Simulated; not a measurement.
A calculation with the program of HRh (ASE script, structure from a CIF):

run.py

```python
import json

import ase.io
import numpy as np

import dft as az

atoms = ase.io.read("HRh.cif")
atoms.info.pop("occupancy", None)

calculation = (
    az.Crystal.from_ase(atoms)
    .calculation()
    .kpoints(7, 7, 7)
    .functional("lda")
    .pseudopotentials(kind="paw_fr")
    .hubbard(projectors="ortho-atomic", double_counting="amf")
    .hubbard("Rh", "d", u_eff=3.0)
    .spin("noncollinear", soc=True)
    .occupations(method="methfessel_paxton", width=0.1)
    .forces()
    .stress()
    .band_table(publish=True)
)
outcome = calculation.run(threads=2, events_out="events.jsonl")

report = outcome.report
for line in open("events.jsonl"):
    event = json.loads(line)
    if event["event"] == "scf_iter":
        d = event["data"]
        print(f"SCF {d['iter']:3d}  HF = {d['harris_foulkes_ev']:.6f} eV  dr2 = {d['dr2_ev']:.2e} eV")
    elif event["event"] in ("relax_step", "md_step"):
        d = event["data"]
        print(f"{event['event']} {d['step']:3d}  E = {d['lagrangian_ev']:.6f} eV")
np.set_printoptions(precision=5, suppress=True, linewidth=110)
print("converged:", report["converged"], "after", report["n_iterations"], "iterations")
print(f"free energy {report['free_energy_ev']:.6f} eV, Fermi level {report['fermi_energy_ev']:.4f} eV")
for key in ("band_edges_ev", "magnetization_mub", "site_moments_mub", "site_moments_nc_mub", "forces_ev_ang",
                "stress_gpa"):
    if report.get(key) is not None:
        print(key, np.array(report[key]), sep="\n")
```

File HRh.cif:

```cif
data_HRh
_cell_length_a 4.02495776
_cell_length_b 4.02495776
_cell_length_c 4.02495776
_cell_angle_alpha 90.00000000
_cell_angle_beta 90.00000000
_cell_angle_gamma 90.00000000
_space_group_name_H-M_alt 'Fm-3m'
_space_group_name_Hall '-F 4 2 3'
_space_group_IT_number 225
loop_
_space_group_symop_operation_xyz
'x,y,z'
'-x,-y,-z'
'-y,x,z'
'y,-x,-z'
'-x,-y,z'
'x,y,-z'
'y,-x,z'
'-y,x,-z'
'x,-y,-z'
'-x,y,z'
'-y,-x,-z'
'y,x,z'
'-x,y,-z'
'x,-y,z'
'y,x,-z'
'-y,-x,z'
'z,x,y'
'-z,-x,-y'
'z,-y,x'
'-z,y,-x'
'z,-x,-y'
'-z,x,y'
'z,y,-x'
'-z,-y,x'
'-z,x,-y'
'z,-x,y'
'-z,-y,-x'
'z,y,x'
'-z,-x,y'
'z,x,-y'
'-z,y,x'
'z,-y,-x'
'y,z,x'
'-y,-z,-x'
'x,z,-y'
'-x,-z,y'
'-y,z,-x'
'y,-z,x'
'-x,z,y'
'x,-z,-y'
'-y,-z,x'
'y,z,-x'
'-x,-z,-y'
'x,z,y'
'y,-z,-x'
'-y,z,x'
'x,-z,y'
'-x,z,-y'
'x,y+1/2,z+1/2'
'-x,-y+1/2,-z+1/2'
'-y,x+1/2,z+1/2'
'y,-x+1/2,-z+1/2'
'-x,-y+1/2,z+1/2'
'x,y+1/2,-z+1/2'
'y,-x+1/2,z+1/2'
'-y,x+1/2,-z+1/2'
'x,-y+1/2,-z+1/2'
'-x,y+1/2,z+1/2'
'-y,-x+1/2,-z+1/2'
'y,x+1/2,z+1/2'
'-x,y+1/2,-z+1/2'
[... 41 lines left out ...]
'y+1/2,-x,z+1/2'
'-y+1/2,x,-z+1/2'
'x+1/2,-y,-z+1/2'
'-x+1/2,y,z+1/2'
'-y+1/2,-x,-z+1/2'
'y+1/2,x,z+1/2'
'-x+1/2,y,-z+1/2'
'x+1/2,-y,z+1/2'
'y+1/2,x,-z+1/2'
'-y+1/2,-x,z+1/2'
'z+1/2,x,y+1/2'
'-z+1/2,-x,-y+1/2'
'z+1/2,-y,x+1/2'
'-z+1/2,y,-x+1/2'
'z+1/2,-x,-y+1/2'
'-z+1/2,x,y+1/2'
'z+1/2,y,-x+1/2'
'-z+1/2,-y,x+1/2'
'-z+1/2,x,-y+1/2'
'z+1/2,-x,y+1/2'
'-z+1/2,-y,-x+1/2'
'z+1/2,y,x+1/2'
'-z+1/2,-x,y+1/2'
'z+1/2,x,-y+1/2'
'-z+1/2,y,x+1/2'
'z+1/2,-y,-x+1/2'
'y+1/2,z,x+1/2'
'-y+1/2,-z,-x+1/2'
'x+1/2,z,-y+1/2'
'-x+1/2,-z,y+1/2'
'-y+1/2,z,-x+1/2'
'y+1/2,-z,x+1/2'
'-x+1/2,z,y+1/2'
'x+1/2,-z,-y+1/2'
'-y+1/2,-z,x+1/2'
'y+1/2,z,-x+1/2'
'-x+1/2,-z,-y+1/2'
'x+1/2,z,y+1/2'
'y+1/2,-z,-x+1/2'
'-y+1/2,z,x+1/2'
'x+1/2,-z,y+1/2'
'-x+1/2,z,-y+1/2'
'x+1/2,y+1/2,z'
'-x+1/2,-y+1/2,-z'
'-y+1/2,x+1/2,z'
'y+1/2,-x+1/2,-z'
'-x+1/2,-y+1/2,z'
'x+1/2,y+1/2,-z'
'y+1/2,-x+1/2,z'
'-y+1/2,x+1/2,-z'
'x+1/2,-y+1/2,-z'
'-x+1/2,y+1/2,z'
'-y+1/2,-x+1/2,-z'
'y+1/2,x+1/2,z'
'-x+1/2,y+1/2,-z'
'x+1/2,-y+1/2,z'
'y+1/2,x+1/2,-z'
'-y+1/2,-x+1/2,z'
'z+1/2,x+1/2,y'
'-z+1/2,-x+1/2,-y'
'z+1/2,-y+1/2,x'
'-z+1/2,y+1/2,-x'
'z+1/2,-x+1/2,-y'
'-z+1/2,x+1/2,y'
'z+1/2,y+1/2,-x'
'-z+1/2,-y+1/2,x'
'-z+1/2,x+1/2,-y'
'z+1/2,-x+1/2,y'
'-z+1/2,-y+1/2,-x'
'z+1/2,y+1/2,x'
'-z+1/2,-x+1/2,y'
'z+1/2,x+1/2,-y'
'-z+1/2,y+1/2,x'
'z+1/2,-y+1/2,-x'
'y+1/2,z+1/2,x'
'-y+1/2,-z+1/2,-x'
'x+1/2,z+1/2,-y'
'-x+1/2,-z+1/2,y'
'-y+1/2,z+1/2,-x'
'y+1/2,-z+1/2,x'
'-x+1/2,z+1/2,y'
'x+1/2,-z+1/2,-y'
'-y+1/2,-z+1/2,x'
'y+1/2,z+1/2,-x'
'-x+1/2,-z+1/2,-y'
'x+1/2,z+1/2,y'
'y+1/2,-z+1/2,-x'
'-y+1/2,z+1/2,x'
'x+1/2,-z+1/2,y'
'-x+1/2,z+1/2,-y'
loop_
_atom_site_label
_atom_site_type_symbol
_atom_site_symmetry_multiplicity
_atom_site_Wyckoff_symbol
_atom_site_fract_x
_atom_site_fract_y
_atom_site_fract_z
_atom_site_occupancy
Rh1 Rh 4 a 0.0000000000 0.0000000000 0.0000000000 1
H1 H 4 b 0.5000000000 0.0000000000 0.0000000000 1
```

Potentials or basis: built-in PAW.

Launch:

```bash
$ python run.py
```

The cell comes from a database or a generator and needn't be the stable form of this composition.

Task: Write the same calculation in another form: native input, structure typed inline.

Result: As run:

File input.yaml:

```yaml
crystal:
  lattice:
    - [4.02495776, 0.0, 0.0]
    - [0.0, 4.02495776, 0.0]
    - [0.0, 0.0, 4.02495776]
  atoms:
    - { symbol: Rh, position: [0.0, 0.0, 0.0] }
    - { symbol: Rh, position: [0.0, 0.5, 0.5] }
    - { symbol: Rh, position: [0.5, 0.0, 0.5] }
    - { symbol: Rh, position: [0.5, 0.5, 0.0] }
    - { symbol: H, position: [0.5, 0.0, 0.0] }
    - { symbol: H, position: [0.0, 0.5, 0.0] }
    - { symbol: H, position: [0.0, 0.0, 0.5] }
    - { symbol: H, position: [0.5, 0.5, 0.5] }
hamiltonian:
  xc: lda
  pseudopotentials: { kind: paw_fr }
  hubbard:
    sites: [{ species: Rh, l: d, u_eff: 3.0 }]
    projectors: ortho-atomic
    double_counting: amf
magnetization:
  noncollinear: true
  spin_orbit: true
kpoints:
  mp_grid: { grid: [7, 7, 7] }
scf:
  occupations: { method: methfessel_paxton, width: 0.1 }
output:
  forces: true
  stress: true
  eigenvalues: true
```

Potentials or basis: built-in PAW.

Command:

```console
$ dft run input.yaml --threads 2 --pin off --max-ram 5120MiB --backend cpu --events-out ev --progress --plain --runs-dir out
```

Both were run:

|  | ASE script, structure from a CIF | native input, structure typed inline |
| --- | --- | --- |
| Pressure | -10.9 GPa | -10.9 GPa |
| Band gap on the k mesh | none (metal or under the smearing width) | none (metal or under the smearing width) |

Keys that steer only the numerical path or the files written may differ.

Caveat: U without spin polarisation on a metal has little footing; the PAW data sets come from PBE, with cores solved anew for the run's functional, which leaves a small shift of forces and pressure; the U is typed as a test and isn't derived for this compound.

Of two timed runs behind this (LDA+U single point with spin-orbit coupling; inputs of 8 atoms), the shorter took 24 s of wall time and the longer 26 s, on 2 threads of AMD EPYC 7R43 (Zen 3). The hosts were shared, and the program was a development build.
